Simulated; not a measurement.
InGaP2 (R3m) from a database structure at its r2SCAN geometry, in a PAW code. One HSE06 run serves as the base. The settings are then varied one at a time, some on purpose to values that make no sense. Doubtful ones may also carry a cap on iterations. All numbers are computed, and spin polarisation is off unless an edit sets a moment.

Base input:
```yaml
crystal:
  lattice:
    - [2.0074247516, 1.1589872207, 6.5848576661]
    - [-2.0074247516, 1.1589872207, 6.5848576661]
    - [0.0, -2.3179744415, 6.5848576661]
  atoms:
    - { symbol: In, position: [0.5005805722, 0.5005805722, 0.5005805722] }
    - { symbol: Ga, position: [0.0002204303, 0.0002204303, 0.0002204303] }
    - { symbol: P, position: [0.1193221809, 0.1193221809, 0.1193221809] }
    - { symbol: P, position: [0.6298758166, 0.6298758166, 0.6298758166] }
kpoints:
  mp_grid: { grid: [4, 4, 4] }
hamiltonian:
  xc: hse06
scf:
  occupations: { method: fixed }
  n_extra_bands: 5
output:
  forces: true
  stress: true
  eigenvalues: true
```

Base results:
```
Basis set: ecut = 420 eV, 1781 PW (Γ), FFT grids on a1−a3, a2−a3, a3
Symmetry: 6 space group operations
Space group: R3m (ITA 160)
k-points: 13 of 64 (time reversal used)
Exchange kernel: α = 0.2500, screened, ω = 0.2079 Å⁻¹, Wigner–Seitz truncation, v(0) = 1036.1904 eV·Å³, q-mesh 4×4×4
hybrid SCF converged: 2 outer / 13 inner (+4 warm-up)
Free energy (F): -10898.865714 eV
Fermi energy:    6.579876 eV
--- Forces (eV/Å), atoms counted from 1 ---
  atom   1  In      0.00000      0.00000      0.00470
  atom   2  Ga      0.00000      0.00000    -0.01611
  atom   3  P       0.00000      0.00000      0.05601
  atom   4  P       0.00000      0.00000    -0.04458
--- Stress (GPa, compression-positive) ---
        0.448324       0.000000       0.000000
        0.000000       0.448324       0.000000
        0.000000       0.000000      -0.197578
  P = ⅓ Tr σ = 0.2330 GPa (2.330 kbar)
--- Band table (eV; the first three rows and the last of 13) ---
  k-point 0: bands = […, -0.2194, 5.2627, 5.2627, 6.3963, 6.5799, 6.5799, 8.0983, 9.1039, 11.2287, 11.2287, …]
  k-point 1: bands = […, 0.1147, 2.7235, 3.4008, 4.6468, 5.4238, 5.5448, 9.6384, 10.4394, 10.8739, 12.5374, …]
  k-point 2: bands = […, 0.0158, 0.7083, 3.2271, 3.3831, 4.1976, 4.7791, 9.3110, 10.1949, 11.8923, 12.0931, …]
  k-point 12: bands = […, 2.3566, 2.7165, 5.5060, 5.5060, 6.1629, 6.1629, 8.6224, 9.8597, 11.7547, 11.7547, …]
```
The gap over this mesh is 1.518 eV.

Command: `dft run input.yaml --threads 4 --pin off --max-ram 4608MiB --backend cpu --events-out ev --progress --plain --runs-dir out`. Wall time 51 s on 4 threads of Arm Neoverse N1 (shared host); peak host memory 1.6 GiB.

Q: The input is altered as follows. How does the run end?
```yaml
hamiltonian:
  xc: lc_wpbe
```

A: The mean stress moves by -4.3 GPa and the gap on the mesh by +4.591 eV (to 6.109). It's another functional on the same cell, so totals aren't comparable.
```
Exchange kernel: α = 0.0000 at short range, 1.0000 at long range (ω = 0.7559 Å⁻¹), several ranges, Wigner–Seitz truncation, v(0) = 10760.5911 eV·Å³, q-mesh 4×4×4
hybrid SCF converged: 3 outer / 18 inner (+4 warm-up)
Free energy (F): -10895.306166 eV
Fermi energy:    4.141209 eV
--- Forces (eV/Å), atoms counted from 1 ---
  atom   1  In      0.00000      0.00000    -0.05962
  atom   2  Ga      0.00000      0.00000      0.03912
  atom   3  P       0.00000      0.00000      0.12467
  atom   4  P       0.00000      0.00000    -0.10417
--- Stress (GPa, compression-positive) ---
       -3.873519       0.000000       0.000000
        0.000000      -3.873519       0.000000
        0.000000       0.000000      -4.318108
  P = ⅓ Tr σ = -4.0217 GPa (-40.217 kbar)
```

Q: What happens with this change?
```yaml
basis:
  ecutwfc: 300
```

A: 1081 plane waves in place of 1781. The free energy moves by +63 meV an atom, the mean stress by 0.0 GPa and the gap on the mesh by +0.013 eV (to 1.531). The basis is too small: these are errors of the cutoff.
```
Warning: basis.ecutwfc = 300 eV is below the records' recommended 420 eV, and the density's cutoff is lower with it unless basis.ecutrho_ratio is high enough to keep the records' density cutoff: compare with a run at a higher cutoff
Basis set: ecut = 300 eV, 1081 PW (Γ), FFT grids on a1−a3, a2−a3, a3
hybrid SCF converged: 2 outer / 12 inner (+5 warm-up)
Free energy (F): -10898.615025 eV
Fermi energy:    6.579610 eV
--- Forces (eV/Å), atoms counted from 1 ---
  atom   1  In      0.00000      0.00000      0.00274
  atom   2  Ga      0.00000      0.00000    -0.01347
  atom   3  P       0.00000      0.00000      0.05205
  atom   4  P       0.00000      0.00000    -0.04135
--- Stress (GPa, compression-positive) ---
        0.498781       0.000000       0.000000
        0.000000       0.498781       0.000000
        0.000000       0.000000      -0.169959
  P = ⅓ Tr σ = 0.2759 GPa (2.759 kbar)
--- Band table (eV; the first three rows and the last of 13) ---
  k-point 0: bands = […, -0.2190, 5.2627, 5.2627, 6.3968, 6.5796, 6.5796, 8.1108, 9.1131, 11.2348, 11.2348, …]
  k-point 1: bands = […, 0.1150, 2.7247, 3.4032, 4.6473, 5.4242, 5.5455, 9.6426, 10.4460, 10.8800, 12.5409, …]
  k-point 2: bands = […, 0.0162, 0.7088, 3.2271, 3.3839, 4.1975, 4.7799, 9.3150, 10.1975, 11.8928, 12.0979, …]
  k-point 12: bands = […, 2.3587, 2.7194, 5.5068, 5.5068, 6.1629, 6.1629, 8.6293, 9.8685, 11.7595, 11.7595, …]
```

Q: The input is altered as follows. How does the run end?
```yaml
hamiltonian:
  xc: { exchange: pbe, correlation: pbe, exx: { coeff: 0.2, omega: 0.3 } }
```

A: That is 20 % exact exchange, screened with ω = 0.3 1/Å, against HSE06's 25 % screened at 0.208 1/Å. The mean stress moves by +0.6 GPa and the gap on the mesh by -0.315 eV (to 1.204). Totals of different functionals aren't comparable.
```
Exchange kernel: α = 0.2000, screened, ω = 0.3000 Å⁻¹, Wigner–Seitz truncation, v(0) = 502.5218 eV·Å³, q-mesh 4×4×4
hybrid SCF converged: 2 outer / 12 inner (+4 warm-up)
Free energy (F): -10897.661519 eV
Fermi energy:    6.747639 eV
--- Forces (eV/Å), atoms counted from 1 ---
  atom   1  In      0.00000      0.00000      0.01475
  atom   2  Ga      0.00000      0.00000    -0.02227
  atom   3  P       0.00000      0.00000      0.03855
  atom   4  P       0.00000      0.00000    -0.03114
--- Stress (GPa, compression-positive) ---
        1.026034       0.000000       0.000000
        0.000000       1.026034       0.000000
        0.000000       0.000000       0.344404
  P = ⅓ Tr σ = 0.7988 GPa (7.988 kbar)
--- Band table (eV; the first three rows and the last of 13) ---
  k-point 0: bands = […, 0.1280, 5.4631, 5.4631, 6.5516, 6.7476, 6.7476, 7.9515, 8.9534, 11.0652, 11.0652, …]
  k-point 1: bands = […, 0.4411, 2.9777, 3.6338, 4.8602, 5.6006, 5.7377, 9.4910, 10.2870, 10.7173, 12.3408, …]
  k-point 2: bands = […, 0.3417, 1.0233, 3.4728, 3.6247, 4.4238, 4.9978, 9.1788, 10.0638, 11.6984, 11.9014, …]
  k-point 12: bands = […, 2.6136, 2.9669, 5.6959, 5.6959, 6.3421, 6.3421, 8.4719, 9.7011, 11.5760, 11.5760, …]
```

Q: Predict the outcome of this edit.
```yaml
hamiltonian:
  xc: pbe0
```

A: The mean stress moves by -0.2 GPa and the gap on the mesh by +0.650 eV (to 2.169). It's another functional on the same cell, so totals aren't comparable.
```
hybrid SCF converged: 2 outer / 12 inner (+4 warm-up)
Free energy (F): -10898.561668 eV
Fermi energy:    6.228882 eV
--- Forces (eV/Å), atoms counted from 1 ---
  atom   1  In      0.00000      0.00000      0.00172
  atom   2  Ga      0.00000      0.00000    -0.01247
  atom   3  P       0.00000      0.00000      0.05842
  atom   4  P       0.00000      0.00000    -0.04779
--- Stress (GPa, compression-positive) ---
        0.210145       0.000000       0.000000
        0.000000       0.210145       0.000000
        0.000000       0.000000      -0.411534
  P = ⅓ Tr σ = 0.0029 GPa (0.029 kbar)
--- Band table (eV; the first three rows and the last of 13) ---
  k-point 0: bands = […, -0.6595, 4.8931, 4.8931, 6.0705, 6.2289, 6.2289, 8.3977, 9.4295, 11.5766, 11.5766, …]
  k-point 1: bands = […, -0.3188, 2.3164, 3.0049, 4.2718, 5.0701, 5.1780, 9.9740, 10.7777, 11.2167, 12.9021, …]
  k-point 2: bands = […, -0.4191, 0.2775, 2.8217, 2.9785, 3.8126, 4.3955, 9.6459, 10.5318, 12.2621, 12.4613, …]
  k-point 12: bands = […, 1.9445, 2.3015, 5.1423, 5.1423, 5.8002, 5.8002, 8.9463, 10.1949, 12.1168, 12.1168, …]
```

No spin-orbit coupling is included; it can move band edges with weight on the heavy atoms by tenths of an eV.

The program warns that its thresholds are loose for a hybrid's stress.
